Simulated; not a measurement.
# WSe2: the cell at several levels of theory, part 1 of 2

How does the equilibrium cell of WSe2 in the database structure depend on the functional? It is relaxed with PBE-D3(BJ), r2SCAN+rVV10 and PBE-D4.

Program: an electronic-structure code. PAW datasets, plane waves, zero pressure. Spin-unpolarised throughout; all numbers are computed.

**The experiment to reproduce.**

From “Random anion distribution in MSxSe2−x (M = Mo, W) crystals and nanosheets”, 2018, pmc:9078701, for a bulk crystal of WSe2: lattice constant a 3.282 ± 0.001 Å.

“Gate-modulated conductance of few-layer WSe2 field-effect transistors in the subgap regime: Schottky barrier transistor and subgap impurity states”, 2015, arxiv:1505.00807 reports, for a bulk crystal of WSe2: lattice constant c 12.95 Å.

How close the calculation comes is told below.

### Step 1. The structure to begin with

Space group P6_3/mmc (No. 194), hexagonal; a = 3.320 Å, c = 13.737 Å in the conventional setting, 21.85 Å³ an atom. Around W lie 6 Se at 2.54 Å; around Se lie 3 W at 2.54 Å.

Coordinates:

```cif
data_structure
_symmetry_space_group_name_H-M 'P6_3/mmc'
_symmetry_Int_Tables_number 194
_cell_length_a 3.3199
_cell_length_b 3.3199
_cell_length_c 13.7372
_cell_angle_alpha 90.000
_cell_angle_beta 90.000
_cell_angle_gamma 120.000
_cell_volume 131.13
loop_
_atom_site_label
_atom_site_type_symbol
_atom_site_symmetry_multiplicity
_atom_site_Wyckoff_symbol
_atom_site_fract_x
_atom_site_fract_y
_atom_site_fract_z
_atom_site_occupancy
W1 W 2 c 0.66667 0.33333 0.75000 1
Se1 Se 4 f 0.33333 0.66667 0.87100 1
```

### Step 2. Relaxation with PBE-D3(BJ)

input.yaml

```yaml
crystal:
  lattice:
    - [3.3199329218, 0.0, 0.0]
    - [-1.6599664609, 2.8751462491, 0.0]
    - [0.0, 0.0, 13.7371873]
  atoms:
    - { symbol: W, position: [0.66666667, 0.33333333, 0.75] }
    - { symbol: W, position: [0.33333333, 0.66666667, 0.25] }
    - { symbol: Se, position: [0.33333333, 0.66666667, 0.87100079] }
    - { symbol: Se, position: [0.66666667, 0.33333333, 0.37100079] }
    - { symbol: Se, position: [0.33333333, 0.66666667, 0.62899921] }
    - { symbol: Se, position: [0.66666667, 0.33333333, 0.12899921] }
kpoints:
  mp_grid: { grid: [12, 12, 2] }
hamiltonian:
  xc: pbe
  dispersion: d3bj
scf:
  occupations: { method: fermi_dirac, width: 0.02 }
relax:
  f_tol: 0.005
  cell: {}
```

The run is started by

```
$ dft run input.yaml --threads 4 --pin off --max-ram 5529MiB --backend cpu --events-out ev --progress --plain --runs-dir out
```

The log of the run:

```text
Warning: RAYON_NUM_THREADS=4 ignored (pool sized by the plan → 4); use --threads N
Engine: dft, x86_64-unknown-linux-gnu
Pseudopotentials: kind: paw
Pseudopotential: W, paw, valence charge 14, recommended cutoff 420 eV (normal), W.paw
Pseudopotential: Se, paw, valence charge 16, recommended cutoff 420 eV (normal), Se.paw
Functional definition: PBE
  parameter kappa = 0.804
  parameter beta = 0.06672455060314922
  exchange = pbe_x(kappa = kappa, mu = beta*pi^2/3)
  correlation = pbe_c(beta = beta)
Crystal: 6 atoms, lattice volume = 131.125 Å³
Basis set: ecut = 420 eV, 2589 PW (Γ), exchange–correlation on 48×48×192 points (8 copies of the dense FFT grid, shifted against one another)
Bands: 56, of which v1, the nominal top of the filled ones, is band 46 counted from 1 (45 counted from 0)
Symmetry: 24 space group operations
Space group: P63/mmc (ITA 194), of the structure as read, at distance tolerance 5.1e-5 Å
k-points: 38 of 288
Non-local potential: W, projectors of the file, l = 0: 3, l = 1: 2, l = 2: 2, l = 3: 1
Non-local potential: Se, projectors of the file, l = 0: 2, l = 1: 2, l = 2: 3, l = 3: 1
PAW form: soft (Blöchl's): semilocal exchange-correlation on the pseudo side does not see the compensation charge
PAW one-centre angular grid: W, 590 points (default); XC on 64 Gauss nodes
PAW one-centre angular grid: Se, 590 points (default); XC on 64 Gauss nodes
Initial density: superposition of atomic densities (neutral atoms: chi_scale 0, normalization atom), corrected by the library's trained network
Initial wavefunctions: pseudopotential atomic-orbital guess
Functional: x = pbe(κ = 0.804, μ = 0.2195149727645171), c = pbe(β = 0.06672455060314922)
SCF iter   1: F=—  HF=-42651.870217 eV  |F-HF|=—  |Δ(HF+E_count)|=         —  Δρ=4.29e-3  dr2=1.12e-2  ethr=1.77e-3  ⟨swp⟩=6.4  Hψ=7872  notcnv=0  defer=4
preconditioner: auto → Resta (q_TF=auto, 2.572 Å⁻¹)  ε∞=5.8  [insulator: Δε(μ)=1.216 eV  Ē_g=8.870 eV  σ=0.020 eV  W_gap=1.00  n_scr=40 (ndim 8)  ℏωp=19.5 eV  f_vac=0.124  D(μ)=0.00/eV (n_scr^D=0)  ε∞_Penn≈5.8]
SCF iter   2: F=—  HF=-42651.878234 eV  |F-HF|=—  |Δ(HF+E_count)|=   8.02e-3  Δρ=2.44e-3  dr2=2.40e-3  ethr=1.22e-5  ⟨swp⟩=2.0  Hψ=3359  notcnv=0  defer=107
SCF iter   3: F=—  HF=-42651.882338 eV  |F-HF|=—  |Δ(HF+E_count)|=   4.10e-3  Δρ=7.16e-4  dr2=9.31e-4  ethr=2.61e-6  ⟨swp⟩=2.0  Hψ=3051  notcnv=0  defer=107
SCF iter   4: F=—  HF=-42651.882541 eV  |F-HF|=—  |Δ(HF+E_count)|=   2.03e-4  Δρ=1.21e-4  dr2=2.55e-5  ethr=1.01e-6  ⟨swp⟩=2.0  Hψ=2548  notcnv=0  defer=107
SCF iter   5: F=—  HF=-42651.882557 eV  |F-HF|=—  |Δ(HF+E_count)|=   1.64e-5  Δρ=4.81e-5  dr2=6.89e-6  ethr=2.78e-8  ⟨swp⟩=2.0  Hψ=3693  notcnv=0  defer=107
SCF iter   6: F=—  HF=-42651.882560 eV  |F-HF|=—  |Δ(HF+E_count)|=   2.90e-6  Δρ=1.98e-5  dr2=1.30e-6  ethr=7.49e-9  ⟨swp⟩=2.0  Hψ=3678  notcnv=0  defer=107
SCF iter   7: F=-42651.882561 eV  HF=-42651.882561 eV  |F-HF|=7.36e-8  |Δ(HF+E_count)|=   4.77e-7  Δρ=5.98e-6  dr2=5.16e-8  ethr=1.09e-10  ⟨swp⟩=3.9  Hψ=8395  notcnv=0
SCF 1 converged in 7 iterations: F = -42651.882561 eV  dr2 = 5.16e-8
relax step   1: F+E_penalty+E_count = -42651.88256075 eV  Δ(F+E_penalty+E_count) = +0.000e0 eV  max|allowed force component| = 2.513e-1 eV/Å  Δτ_max = 0.0000 Å  P = -1.623 GPa  Ω = 131.125 Å³  (7 SCF iters, dr2 threshold 1.00e-7 eV, accepted)
Crystal: 6 atoms, lattice volume = 114.235 Å³
Basis set: ecut = 420 eV, 2215 PW (Γ), exchange–correlation on 48×48×192 points (8 copies of the dense FFT grid, shifted against one another)
Initial density: handed on by an earlier stage of this run
Initial wavefunctions: those handed on with the density
iter 1 solved again at ethr=5.67e-4 eV; its pass at ethr=3.10e-3 eV (dr2=5.21e-1 eV) is discarded
SCF iter   1: F=—  HF=-42651.891861 eV  |F-HF|=—  |Δ(HF+E_count)|=         —  Δρ=1.25e-2  dr2=5.22e-1  ethr=5.67e-4  ⟨swp⟩=1.6  Hψ=9280  notcnv=0
preconditioner: auto → Resta (q_TF=auto, 2.632 Å⁻¹)  ε∞=6.2  [insulator: Δε(μ)=0.892 eV  Ē_g=9.109 eV  σ=0.020 eV  W_gap=1.00  n_scr=40 (ndim 8)  ℏωp=20.8 eV  f_vac=0.016  D(μ)=0.00/eV (n_scr^D=0)  ε∞_Penn≈6.2]
SCF iter   2: F=—  HF=-42651.818135 eV  |F-HF|=—  |Δ(HF+E_count)|=   7.37e-2  Δρ=7.32e-3  dr2=6.21e-2  ethr=5.67e-4  ⟨swp⟩=2.0  Hψ=2801  notcnv=0
SCF iter   3: F=—  HF=-42651.805366 eV  |F-HF|=—  |Δ(HF+E_count)|=   1.28e-2  Δρ=3.25e-3  dr2=2.11e-2  ethr=6.75e-5  ⟨swp⟩=2.0  Hψ=2984  notcnv=0  defer=10
SCF iter   4: F=—  HF=-42651.802857 eV  |F-HF|=—  |Δ(HF+E_count)|=   2.51e-3  Δρ=9.14e-4  dr2=1.12e-3  ethr=2.30e-5  ⟨swp⟩=2.0  Hψ=2980  notcnv=0  defer=10
SCF iter   5: F=—  HF=-42651.803006 eV  |F-HF|=—  |Δ(HF+E_count)|=   1.49e-4  Δρ=2.53e-4  dr2=1.26e-4  ethr=1.22e-6  ⟨swp⟩=2.0  Hψ=3821  notcnv=0  defer=10
SCF iter   6: F=—  HF=-42651.803004 eV  |F-HF|=—  |Δ(HF+E_count)|=   1.82e-6  Δρ=1.25e-4  dr2=2.41e-5  ethr=1.37e-7  ⟨swp⟩=2.0  Hψ=3777  notcnv=0  defer=10
SCF iter   7: F=—  HF=-42651.803031 eV  |F-HF|=—  |Δ(HF+E_count)|=   2.66e-5  Δρ=2.34e-5  dr2=7.54e-7  ethr=2.62e-8  ⟨swp⟩=2.0  Hψ=2792  notcnv=0  defer=10
SCF iter   8: F=-42651.803032 eV  HF=-42651.803032 eV  |F-HF|=9.30e-8  |Δ(HF+E_count)|=   1.27e-6  Δρ=6.80e-6  dr2=5.30e-8  ethr=6.52e-10  ⟨swp⟩=4.3  Hψ=6872  notcnv=0
SCF 2 converged in 8 iterations: F = -42651.803032 eV  dr2 = 5.30e-8
relax step   2: F+E_penalty+E_count = -42651.80303202 eV  Δ(F+E_penalty+E_count) = +7.953e-2 eV  max|allowed force component| = 5.132e-1 eV/Å  Δτ_max = 0.1822 Å  P = +2.497 GPa  Ω = 114.235 Å³  energy of the carried Pulay correction = +3.015e-3 eV  (8 SCF iters, dr2 threshold 6.00e-7 eV, rejected (line search))
Crystal: 6 atoms, lattice volume = 125.521 Å³
Basis set: ecut = 420 eV, 2493 PW (Γ), exchange–correlation on 48×48×192 points (8 copies of the dense FFT grid, shifted against one another)
iter 1 solved again at ethr=2.90e-4 eV; its pass at ethr=3.10e-3 eV (dr2=2.67e-1 eV) is discarded
SCF iter   1: F=—  HF=-42652.011496 eV  |F-HF|=—  |Δ(HF+E_count)|=         —  Δρ=8.53e-3  dr2=2.66e-1  ethr=2.90e-4  ⟨swp⟩=1.8  Hψ=9224  notcnv=0
preconditioner: auto → Resta (q_TF=auto, 2.591 Å⁻¹)  ε∞=5.9  [insulator: Δε(μ)=1.104 eV  Ē_g=8.945 eV  σ=0.020 eV  W_gap=1.00  n_scr=40 (ndim 8)  ℏωp=19.9 eV  f_vac=0.092  D(μ)=0.00/eV (n_scr^D=0)  ε∞_Penn≈5.9]
SCF iter   2: F=—  HF=-42651.972437 eV  |F-HF|=—  |Δ(HF+E_count)|=   3.91e-2  Δρ=4.82e-3  dr2=3.44e-2  ethr=2.89e-4  ⟨swp⟩=2.1  Hψ=2816  notcnv=0
SCF iter   3: F=—  HF=-42651.966481 eV  |F-HF|=—  |Δ(HF+E_count)|=   5.96e-3  Δρ=2.03e-3  dr2=1.16e-2  ethr=3.73e-5  ⟨swp⟩=2.2  Hψ=3047  notcnv=0
SCF iter   4: F=—  HF=-42651.965674 eV  |F-HF|=—  |Δ(HF+E_count)|=   8.07e-4  Δρ=7.02e-4  dr2=8.87e-4  ethr=1.26e-5  ⟨swp⟩=2.5  Hψ=3792  notcnv=0
SCF iter   5: F=—  HF=-42651.965902 eV  |F-HF|=—  |Δ(HF+E_count)|=   2.28e-4  Δρ=2.47e-4  dr2=1.40e-4  ethr=9.64e-7  ⟨swp⟩=2.0  Hψ=3791  notcnv=0
SCF iter   6: F=—  HF=-42651.965970 eV  |F-HF|=—  |Δ(HF+E_count)|=   6.80e-5  Δρ=1.05e-4  dr2=2.14e-5  ethr=1.52e-7  ⟨swp⟩=2.0  Hψ=3794  notcnv=0
SCF iter   7: F=—  HF=-42651.965975 eV  |F-HF|=—  |Δ(HF+E_count)|=   4.88e-6  Δρ=1.99e-5  dr2=6.27e-7  ethr=2.33e-8  ⟨swp⟩=3.1  Hψ=4181  notcnv=0
SCF iter   8: F=—  HF=-42651.965966 eV  |F-HF|=—  |Δ(HF+E_count)|=   9.15e-6  Δρ=6.12e-6  dr2=4.98e-8  ethr=6.82e-10  ⟨swp⟩=2.2  Hψ=3809  notcnv=0
SCF iter   9: F=—  HF=-42651.965966 eV  |F-HF|=—  |Δ(HF+E_count)|=   1.28e-7  Δρ=1.24e-6  dr2=2.22e-9  ethr=5.42e-11  ⟨swp⟩=2.2  Hψ=2821  notcnv=0
SCF iter  10: F=—  HF=-42651.965966 eV  |F-HF|=—  |Δ(HF+E_count)|=   5.74e-9  Δρ=3.07e-7  dr2=1.49e-10  ethr=2.41e-12  ⟨swp⟩=2.2  Hψ=2838  notcnv=0
SCF iter  11: F=-42651.965966 eV  HF=-42651.965966 eV  |F-HF|=7.28e-12  |Δ(HF+E_count)|=  2.40e-10  Δρ=7.58e-8  dr2=1.35e-11  ethr=1.00e-12  ⟨swp⟩=5.0  Hψ=7109  notcnv=0
SCF 3 converged in 11 iterations: F = -42651.965966 eV  dr2 = 1.35e-11
relax step   3: F+E_penalty+E_count = -42651.96596607 eV  Δ(F+E_penalty+E_count) = -8.341e-2 eV  max|allowed force component| = 1.894e-2 eV/Å  Δτ_max = 0.0651 Å  P = -1.224 GPa  Ω = 125.521 Å³  energy of the carried Pulay correction = +9.564e-4 eV  (11 SCF iters, accepted)
Crystal: 6 atoms, lattice volume = 121.359 Å³
Basis set: ecut = 420 eV, 2419 PW (Γ), exchange–correlation on 48×48×192 points (8 copies of the dense FFT grid, shifted against one another)
iter 1 solved again at ethr=2.34e-5 eV; its pass at ethr=3.10e-3 eV (dr2=2.15e-2 eV) is discarded
SCF iter   1: F=—  HF=-42652.004482 eV  |F-HF|=—  |Δ(HF+E_count)|=         —  Δρ=3.02e-3  dr2=2.08e-2  ethr=2.34e-5  ⟨swp⟩=2.8  Hψ=10876  notcnv=0
preconditioner: auto → Resta (q_TF=auto, 2.605 Å⁻¹)  ε∞=6.0  [insulator: Δε(μ)=1.011 eV  Ē_g=9.008 eV  σ=0.020 eV  W_gap=1.00  n_scr=40 (ndim 8)  ℏωp=20.2 eV  f_vac=0.043  D(μ)=0.00/eV (n_scr^D=0)  ε∞_Penn≈6.0]
SCF iter   2: F=—  HF=-42652.001358 eV  |F-HF|=—  |Δ(HF+E_count)|=   3.12e-3  Δρ=1.70e-3  dr2=3.20e-3  ethr=2.26e-5  ⟨swp⟩=2.0  Hψ=2785  notcnv=0
SCF iter   3: F=—  HF=-42652.000903 eV  |F-HF|=—  |Δ(HF+E_count)|=   4.56e-4  Δρ=6.72e-4  dr2=9.30e-4  ethr=3.47e-6  ⟨swp⟩=2.1  Hψ=3189  notcnv=0
SCF iter   4: F=—  HF=-42652.000901 eV  |F-HF|=—  |Δ(HF+E_count)|=   1.35e-6  Δρ=2.32e-4  dr2=8.44e-5  ethr=1.01e-6  ⟨swp⟩=2.7  Hψ=4029  notcnv=0
SCF iter   5: F=—  HF=-42652.000911 eV  |F-HF|=—  |Δ(HF+E_count)|=   9.37e-6  Δρ=6.72e-5  dr2=1.08e-5  ethr=9.18e-8  ⟨swp⟩=2.0  Hψ=3774  notcnv=0
SCF iter   6: F=—  HF=-42652.000914 eV  |F-HF|=—  |Δ(HF+E_count)|=   3.28e-6  Δρ=3.58e-5  dr2=2.15e-6  ethr=1.18e-8  ⟨swp⟩=2.0  Hψ=3794  notcnv=0
SCF iter   7: F=-42652.000917 eV  HF=-42652.000917 eV  |F-HF|=8.80e-8  |Δ(HF+E_count)|=   3.33e-6  Δρ=7.56e-6  dr2=7.12e-8  ethr=6.52e-10  ⟨swp⟩=5.0  Hψ=7800  notcnv=0
SCF 4 converged in 7 iterations: F = -42652.000917 eV  dr2 = 7.12e-8
relax step   4: F+E_penalty+E_count = -42652.00091740 eV  Δ(F+E_penalty+E_count) = -3.495e-2 eV  max|allowed force component| = 9.960e-2 eV/Å  Δτ_max = 0.0420 Å  P = +0.194 GPa  Ω = 121.359 Å³  energy of the carried Pulay correction = +1.694e-3 eV  (7 SCF iters, dr2 threshold 6.00e-7 eV, accepted)
Crystal: 6 atoms, lattice volume = 117.063 Å³
Basis set: ecut = 420 eV, 2347 PW (Γ), exchange–correlation on 48×48×192 points (8 copies of the dense FFT grid, shifted against one another)
iter 1 solved again at ethr=2.27e-5 eV; its pass at ethr=3.10e-3 eV (dr2=2.09e-2 eV) is discarded
SCF iter   1: F=—  HF=-42652.009205 eV  |F-HF|=—  |Δ(HF+E_count)|=         —  Δρ=4.64e-3  dr2=2.09e-2  ethr=2.27e-5  ⟨swp⟩=2.6  Hψ=11793  notcnv=0
preconditioner: auto → Resta (q_TF=auto, 2.621 Å⁻¹)  ε∞=6.2  [insulator: Δε(μ)=0.801 eV  Ē_g=9.034 eV  σ=0.020 eV  W_gap=1.00  n_scr=40 (ndim 8)  ℏωp=20.6 eV  f_vac=0.021  D(μ)=0.00/eV (n_scr^D=0)  ε∞_Penn≈6.2]
SCF iter   2: F=—  HF=-42652.005558 eV  |F-HF|=—  |Δ(HF+E_count)|=   3.65e-3  Δρ=2.60e-3  dr2=6.03e-3  ethr=2.27e-5  ⟨swp⟩=2.2  Hψ=2679  notcnv=0
SCF iter   3: F=—  HF=-42652.005020 eV  |F-HF|=—  |Δ(HF+E_count)|=   5.38e-4  Δρ=6.99e-4  dr2=1.21e-3  ethr=6.55e-6  ⟨swp⟩=2.7  Hψ=3991  notcnv=0
SCF iter   4: F=—  HF=-42652.004915 eV  |F-HF|=—  |Δ(HF+E_count)|=   1.05e-4  Δρ=3.26e-4  dr2=1.47e-4  ethr=1.32e-6  ⟨swp⟩=2.3  Hψ=3649  notcnv=0
SCF iter   5: F=—  HF=-42652.004965 eV  |F-HF|=—  |Δ(HF+E_count)|=   4.94e-5  Δρ=7.68e-5  dr2=1.52e-5  ethr=1.60e-7  ⟨swp⟩=2.0  Hψ=2921  notcnv=0
SCF iter   6: F=—  HF=-42652.004973 eV  |F-HF|=—  |Δ(HF+E_count)|=   8.74e-6  Δρ=2.99e-5  dr2=1.96e-6  ethr=1.66e-8  ⟨swp⟩=2.0  Hψ=3800  notcnv=0
SCF iter   7: F=-42652.004974 eV  HF=-42652.004974 eV  |F-HF|=7.87e-8  |Δ(HF+E_count)|=   5.38e-7  Δρ=1.59e-5  dr2=3.23e-7  ethr=6.52e-10  ⟨swp⟩=4.9  Hψ=8171  notcnv=0
SCF 5 converged in 7 iterations: F = -42652.004974 eV  dr2 = 3.23e-7
relax step   5: F+E_penalty+E_count = -42652.00497401 eV  Δ(F+E_penalty+E_count) = -4.057e-3 eV  max|allowed force component| = 6.298e-2 eV/Å  Δτ_max = 0.0709 Å  P = +0.326 GPa  Ω = 117.063 Å³  energy of the carried Pulay correction = +2.481e-3 eV  (7 SCF iters, dr2 threshold 6.00e-7 eV, accepted)
Crystal: 6 atoms, lattice volume = 119.028 Å³
iter 1 solved again at ethr=5.66e-6 eV; its pass at ethr=3.10e-3 eV (dr2=5.21e-3 eV) is discarded
SCF iter   1: F=—  HF=-42652.014266 eV  |F-HF|=—  |Δ(HF+E_count)|=         —  Δρ=2.01e-3  dr2=4.76e-3  ethr=5.66e-6  ⟨swp⟩=2.7  Hψ=10647  notcnv=0
preconditioner: auto → Resta (q_TF=auto, 2.614 Å⁻¹)  ε∞=6.1  [insulator: Δε(μ)=0.895 eV  Ē_g=9.009 eV  σ=0.020 eV  W_gap=1.00  n_scr=40 (ndim 8)  ℏωp=20.4 eV  f_vac=0.033  D(μ)=0.00/eV (n_scr^D=0)  ε∞_Penn≈6.1]
SCF iter   2: F=—  HF=-42652.013471 eV  |F-HF|=—  |Δ(HF+E_count)|=   7.95e-4  Δρ=1.12e-3  dr2=1.23e-3  ethr=5.17e-6  ⟨swp⟩=2.0  Hψ=2734  notcnv=0
SCF iter   3: F=—  HF=-42652.013384 eV  |F-HF|=—  |Δ(HF+E_count)|=   8.71e-5  Δρ=3.55e-4  dr2=3.62e-4  ethr=1.34e-6  ⟨swp⟩=3.0  Hψ=4002  notcnv=0
SCF iter   4: F=—  HF=-42652.013341 eV  |F-HF|=—  |Δ(HF+E_count)|=   4.23e-5  Δρ=1.50e-4  dr2=3.17e-5  ethr=3.93e-7  ⟨swp⟩=2.0  Hψ=2431  notcnv=0
SCF iter   5: F=—  HF=-42652.013357 eV  |F-HF|=—  |Δ(HF+E_count)|=   1.55e-5  Δρ=3.57e-5  dr2=3.41e-6  ethr=3.44e-8  ⟨swp⟩=2.0  Hψ=3794  notcnv=0
SCF iter   6: F=—  HF=-42652.013357 eV  |F-HF|=—  |Δ(HF+E_count)|=   4.02e-7  Δρ=2.28e-5  dr2=1.08e-6  ethr=6.52e-10  ⟨swp⟩=4.9  Hψ=8255  notcnv=0
SCF iter   7: F=-42652.013358 eV  HF=-42652.013358 eV  |F-HF|=2.29e-8  |Δ(HF+E_count)|=   1.13e-6  Δρ=9.22e-6  dr2=1.05e-7  ethr=6.52e-10  ⟨swp⟩=4.8  Hψ=7622  notcnv=0
SCF 6 converged in 7 iterations: F = -42652.013358 eV  dr2 = 1.05e-7
relax step   6: F+E_penalty+E_count = -42652.01335769 eV  Δ(F+E_penalty+E_count) = -8.384e-3 eV  max|allowed force component| = 1.135e-3 eV/Å  Δτ_max = 0.0302 Å  P = +0.013 GPa  Ω = 119.028 Å³  energy of the carried Pulay correction = +2.118e-3 eV  (7 SCF iters, dr2 threshold 6.00e-7 eV, accepted)
Basis set: ecut = 420 eV, 2347 PW (Γ), exchange–correlation on 48×48×180 points (8 copies of the dense FFT grid, shifted against one another)
Initial wavefunctions: pseudopotential atomic-orbital guess (no wavefunctions were taken with the density)
iter 1 solved again at ethr=4.77e-8 eV; its pass at ethr=3.10e-3 eV (dr2=4.39e-5 eV) is discarded
SCF iter   1: F=—  HF=-42652.011429 eV  |F-HF|=—  |Δ(HF+E_count)|=         —  Δρ=1.52e-4  dr2=3.77e-6  ethr=4.77e-8  ⟨swp⟩=3.6  Hψ=13222  notcnv=0
preconditioner: auto → Resta (q_TF=auto, 2.614 Å⁻¹)  ε∞=6.1  [insulator: Δε(μ)=0.893 eV  Ē_g=9.010 eV  σ=0.020 eV  W_gap=1.00  n_scr=40 (ndim 8)  ℏωp=20.4 eV  f_vac=0.028  D(μ)=0.00/eV (n_scr^D=0)  ε∞_Penn≈6.1]
SCF iter   2: F=—  HF=-42652.011452 eV  |F-HF|=—  |Δ(HF+E_count)|=   2.25e-5  Δρ=8.04e-5  dr2=1.17e-6  ethr=4.10e-9  ⟨swp⟩=2.2  Hψ=3281  notcnv=0
SCF iter   3: F=—  HF=-42652.011452 eV  |F-HF|=—  |Δ(HF+E_count)|=   6.34e-7  Δρ=1.60e-5  dr2=1.34e-7  ethr=1.27e-9  ⟨swp⟩=2.0  Hψ=3871  notcnv=0
SCF iter   4: F=—  HF=-42652.011452 eV  |F-HF|=—  |Δ(HF+E_count)|=   3.48e-9  Δρ=3.55e-6  dr2=1.05e-8  ethr=1.45e-10  ⟨swp⟩=2.9  Hψ=3760  notcnv=0
SCF iter   5: F=—  HF=-42652.011452 eV  |F-HF|=—  |Δ(HF+E_count)|=   2.27e-9  Δρ=1.15e-6  dr2=1.23e-9  ethr=1.15e-11  ⟨swp⟩=2.0  Hψ=2605  notcnv=0
SCF iter   6: F=—  HF=-42652.011452 eV  |F-HF|=—  |Δ(HF+E_count)|=   1.11e-9  Δρ=2.48e-7  dr2=1.47e-10  ethr=1.34e-12  ⟨swp⟩=2.0  Hψ=2768  notcnv=0
SCF iter   7: F=-42652.011452 eV  HF=-42652.011452 eV  |F-HF|=0.00e0  |Δ(HF+E_count)|=  2.33e-10  Δρ=6.17e-8  dr2=5.98e-12  ethr=1.00e-12  ⟨swp⟩=4.1  Hψ=6535  notcnv=0
SCF 7 converged in 7 iterations: F = -42652.011452 eV  dr2 = 5.98e-12
relax step   7: F+E_penalty+E_count = -42652.01145217 eV  Δ(F+E_penalty+E_count) = +1.906e-3 eV  max|allowed force component| = 9.844e-4 eV/Å  Δτ_max = 0.0000 Å  P = +0.009 GPa  Ω = 119.028 Å³  stress off target by 2.19e-2 GPa  SCF on the basis re-selected at this cell (its energy is not comparable with the rows above)  (7 SCF iters)
basis re-selected at this cell: Δ(F+E_penalty+E_count) = +1.906e-3 eV, ΔP = -0.003 GPa vs the last step (what re-selecting the basis moved, of the pressure what is left beyond the Pulay correction that the steps carried, after the strain that the cell walked since its last selection, with what the two solves' SCF thresholds leave and, on support functions, any second-order correction that the steps lacked; it is no measure of the basis error at this ecutwfc). The dense FFT grid was sized anew with the basis: this SCF ran on 24×24×90 points, the steps before it on 24×24×96, so part of this shift can come from that change (see relax.cell in the input reference). This SCF's stress stands 2.19e-2 GPa from its target on what of the cell is left free (relax.cell.stress_tol is 5.00e-2 GPa) and its largest allowed force component is 9.84e-4 eV/Å (relax.f_tol is 5.00e-3 eV/Å): within both
SCF converged after 7 iterations
Free energy (F): -42652.011452 eV
Harris-Foulkes:  -42652.011452 eV  (|F-HF|=0.00e0)
Internal energy: -42652.011452 eV  (E = F + TS)
E sigma→0 (E₀):  -42652.011452 eV
Fermi energy:    13.787470 eV
--- Per-component energies (eV) ---
  E_band       = -1648.301135
  E_kinetic    = 1379.925832
  E_local      = -11071.257462  (includes V_loc(G=0)·N_el)
  E_nonlocal   = -2379.682399
  E_hartree    = 5336.423295
  E_xc         = -953.519167
  E_vxc        = -874.218656  (∫ρ·V_xc dr)
  E_paw        = -24771.118404  (= ΣΔE_a)
  E_vpaw       = 624.087423  (= ΣTr[D̂ρ^β])
  E_aug_tail   = -0.002512  (compensation charges beyond the density's cutoff)
  E_ewald      = -10189.925658
  E_disp       = -2.854978  (pairwise vdW)
  E_smearing   = -0.000000  (= −TS)
  E_closure    = 0.000000  (closes the sum)
  Σ components = -42652.011452   (vs F -42652.011452, Δ=0.00e0)
--- Forces (eV/Å), atoms counted from 1 ---
  atom   1  W     -0.00000000    -0.00000000    -0.00000000
  atom   2  W      0.00000000     0.00000000     0.00000000
  atom   3  Se     0.00000000     0.00000000    -0.00098442
  atom   4  Se    -0.00000000    -0.00000000    -0.00098442
  atom   5  Se     0.00000000     0.00000000     0.00098442
  atom   6  Se    -0.00000000    -0.00000000     0.00098442
  max |Σ_I F_I| component: 2.31e-18 eV/Å
--- Stress (GPa, compression-positive) ---
        0.003083      -0.000000      -0.000000
       -0.000000       0.003083      -0.000000
       -0.000000      -0.000000       0.021857
  P = ⅓ Tr σ = 0.0093 GPa (0.093 kbar)
--- Relaxed structure (6 steps of the walk, 5 accepted, 1 SCFs on fresh bases) ---
  F+E_penalty+E_count = -42652.01145217 eV   max|allowed force component| = 9.844e-4 eV/Å   (the final SCF, on the basis selected at the relaxed cell)
  cell:  # Å, volume = 119.0278 Å³
    - [3.279016721694741, -1.0920634529055895e-33, 2.5171210439120434e-33]
    - [-1.6395083608473704, 2.8397117804216143, -3.4384512903842566e-33]
    - [1.0415319842811398e-32, -1.0415319842811398e-32, 12.782932406275776]
  atoms:
    - { symbol: W, position: [0.6666666666666666, 0.3333333333333333, 0.7499999999999999] }
    - { symbol: W, position: [0.3333333333333333, 0.6666666666666666, 0.24999999999999997] }
    - { symbol: Se, position: [0.3333333333333333, 0.6666666666666666, 0.881758111663287] }
    - { symbol: Se, position: [0.6666666666666666, 0.3333333333333333, 0.3817581116632868] }
    - { symbol: Se, position: [0.3333333333333333, 0.6666666666666666, 0.618241888336713] }
    - { symbol: Se, position: [0.6666666666666666, 0.3333333333333333, 0.11824188833671312] }
```

Wall time 28 s (4 threads of Intel Xeon Platinum 8259CL at 2.50GHz (Skylake/Cascade Lake), shared host); peak memory 0.68 GiB.

Step by step:

```csv
step,energy change (meV/atom),largest force (eV/Å),pressure (GPa),volume (Å³/atom)
1,0.0,0.2513,-1.62,21.854
2*,13.3,0.5132,2.50,19.039
3,-13.9,0.0189,-1.22,20.920
4,-19.7,0.0996,0.19,20.227
5,-20.4,0.0630,0.33,19.511
6,-21.8,0.0011,0.01,19.838
7,-21.5,0.0010,0.01,19.838
```

A star marks a trial step that the optimiser took back.

Step 7 solves the same cell on a plane-wave basis chosen anew, so the energy can jump there without a move.

The table lists every geometry solved, with passes on a fresh basis, whose energies don't compare exactly with the rows above.

```
                         before     after   change
                a (Å)     3.320     3.279  -1.23 %
                c (Å)    13.737    12.783  -6.95 %
     volume (Å³/atom)    21.854    19.838  -9.23 %
shortest distance (Å)     2.537     2.534  -0.13 %
          space group  P6_3/mmc  P6_3/mmc     same
```

(Continued in part 2 of 2.)
